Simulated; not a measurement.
# RbLaS2: equation of state

An exercise on one series of results from a longer session: the logs are not shown, and one member is left open.

Computed with an electronic-structure code (DFT LDA, scalar-relativistic, unless a step's input says otherwise).

## The structure to begin with

The structure is trigonal, space group R-3m (No. 166). The conventional cell has a = 4.296 Å, b = 4.296 Å, c = 22.930 Å, α = 90.00°, β = 90.00°, γ = 120.00°. Rb (site symmetry -3m) is surrounded by 6 S at 3.37 Å. La (site symmetry -3m) has 6 S at 2.92 Å in its first shell of neighbours. S (site symmetry 3m) has 3 La at 2.92 Å and 3 Rb at 3.37 Å in its first shell of neighbours.

Structure file:

```
CELL_PARAMETERS angstrom
2.14800 1.24015 7.64333
-2.14800 1.24015 7.64333
0.00000 -2.48030 7.64333
ATOMIC_POSITIONS crystal
Rb 0.00000 0.00000 0.00000
La 0.50000 0.50000 0.50000
S 0.23370 0.23370 0.23370
S 0.76630 0.76630 0.76630
```

Structure: COD 4030785, as refined from experiment and not relaxed.

Atoms are numbered in the order of the input: Rb1, La2, S3, S4.

The first run:

The input, input.yaml:

```yaml
crystal:
  lattice:
    - [2.1041519934, 1.2148327198, 7.4872998923]
    - [-2.1041519934, 1.2148327198, 7.4872998923]
    - [0.0, -2.4296654396, 7.4872998923]
  atoms:
    - { symbol: Rb, position: [0.0, 0.0, 0.0] }
    - { symbol: La, position: [0.5, 0.5, 0.5] }
    - { symbol: S, position: [0.2337, 0.2337, 0.2337] }
    - { symbol: S, position: [0.7663, 0.7663, 0.7663] }
kpoints:
  mp_grid: { grid: [7, 7, 7] }
  band_path:
    path:
      - [0.0, 0.0, 0.0]
      - [0.5, 0.5, 0.5]
      - [0.8157827626, 0.1842172374, 0.5]
      - [0.5, -0.1842172374, 0.1842172374]
      - [0.5, 0.0, 0.0]
      - [0.0, 0.0, 0.0]
      - [0.3421086187, -0.3421086187, 0.0]
      - [0.6578913813, 0.0, 0.3421086187]
      - [0.5, 0.0, 0.5]
    npoints: 5
scf:
  occupations: { method: fermi_dirac, width: 0.01 }
hamiltonian:
  xc: lda
  pseudopotentials: { kind: all_electron, lapw: { basis_error: 0.0005 } }
output:
  forces: true
  stress: true
  eigenvalues: true
```

Started as:

```bash
dft run input.yaml --threads 1 --pin off --max-ram 4096MiB --backend cpu --events-out ev --progress --plain --runs-dir out
```

Among the steps run: Volume × 0.94, LAPW; Volume × 0.94, PAW; Volume × 0.94, crystal datasets; Volume × 0.98, LAPW; Volume × 0.98, PAW; Volume × 0.98, crystal datasets; Volume × 1.01, LAPW; Volume × 1.01, PAW; Volume × 1.01, crystal datasets; Volume × 1.04, LAPW; Volume × 1.04, PAW; Volume × 1.04, crystal datasets.

One table of the session follows, with a row left open; its other results are not shown here.

```
          method  volume (Å³/atom)  pressure (GPa)  gap on the k mesh (eV)  largest force (eV/Å)
            LAPW            28.708            0.16                    2.43                 0.038
            LAPW            29.930           -1.96                    2.46                 0.165
            LAPW            30.541           -2.85                    2.48                 0.256
            LAPW            30.846           -3.26                    2.48                 0.300
            LAPW            31.763           -4.36                    2.50                 0.421
             PAW            28.708            0.14                    2.43                 0.035
             PAW            29.930           -1.97                    2.46                 0.168
             PAW            30.541           -2.86                    2.48                 0.259
             PAW            30.846           -3.27                    2.48                 0.302
             PAW            31.763               ?                       ?                     ?
crystal datasets            28.708            0.16                    2.43                 0.038
crystal datasets            29.930           -1.96                    2.46                 0.165
crystal datasets            30.541           -2.85                    2.48                 0.256
crystal datasets            30.846           -3.26                    2.48                 0.300
crystal datasets            31.763           -4.36                    2.50                 0.421
```

**Question.** Estimate the row for PAW, 31.763.

**Answer.** pressure (GPa): -4.37; gap on the k mesh (eV): 2.50; largest force (eV/Å): 0.424. In the column «pressure (GPa)» it is the lowest.

To keep in mind: Shape and positions are held, so a fully relaxed modulus can be lower. Warnings in the runs' records: gradients without spin orbit, crystal datasets made.

Time and hardware: 15 timed runs behind this (inputs of 4 atoms) took 4.6 to 35 s of wall time each (median 13 s), on one thread of Intel Xeon 6975P-C (Granite Rapids). The hosts were shared, and the program was a development build.
